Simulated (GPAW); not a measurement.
Runs of GPAW 26.7.0 on BiBrO. The structure is tetragonal, space group P4/nmm (No. 129). The conventional cell has a = 3.916 Å, b = 3.916 Å, c = 8.077 Å, α = 90.00°, β = 90.00°, γ = 90.00°. Bi (site symmetry 4mm) has 4 O at 2.32 Å as nearest neighbours. Around Br (site symmetry 4mm) lie 4 Bi at 3.18 Å and 4 O at 3.42 Å. O (site symmetry -4m2) is surrounded by 4 Bi at 2.32 Å. 

```csv
task,level,potentials or basis,k mesh,cutoff (eV),smearing,maxiter,convergence,response ecut,response k mesh,response bands,gap on the mesh (eV),pressure (GPa),largest force (eV/Å)
single point,LDA,"the program's PAW data sets (release 1.2.1) made for this functional, pw",6 × 6 × 3,600,fermi-dirac 0.05 eV,120,default,-,-,-,2.09,-4.4,0.20
dielectric tensor,LDA,"the program's PAW data sets (release 1.2.1) made for this functional, pw",6 × 6 × 3,600,fermi-dirac 0.001 eV,150,-,80 eV,11 × 11 × 5,76,2.09,-,-
single point,PBE,"GPAW PAW data sets (gpaw-data 1.2.1), pw",7 × 7 × 4,800,fermi-dirac 0.05 eV,150,-,-,-,-,(b),3.7,0.38
dielectric tensor,PBEsol,"PAW data sets generated in the run's folder for this functional, pw",6 × 6 × 3,600,fermi-dirac 0.001 eV,150,-,80 eV,11 × 11 × 5,76,2.12,-,-
single point,PBEsol,"PAW data sets generated in the run's folder for this functional, pw",6 × 6 × 3,600,fermi-dirac 0.05 eV,120,default,-,-,-,2.12,(a),0.15
```

Alike in all rows: no spin polarisation; cell as given.

Q: Estimate the missing entries.

A: (a) -1.7; (b) 2.14.

Caveats: spin-orbit coupling is left out, which as a rule narrows the gap of such compounds by several tenths of an eV; an odd mesh through Γ misses points on the zone boundary, where band edges often lie; the cutoff is short for stress and forces, so pressures can be off by a GPa or more (some runs); the long-wavelength limit can be off by a per cent or two (some runs).

A k mesh can miss the band edges, and the runs leave out spin-orbit coupling on Bi, Br.

Timing: 5 timed runs behind this (inputs of 6 atoms) took 51 s to 27 min of wall time each (median 2.8 min), on one thread of various Arm Neoverse and Intel Xeon processors. Among them: LDA single point, 51 s; PBEsol single point, 92 s; PBE single point, 2.8 min. Each time covers all that its run computed. The hosts were shared with other jobs.
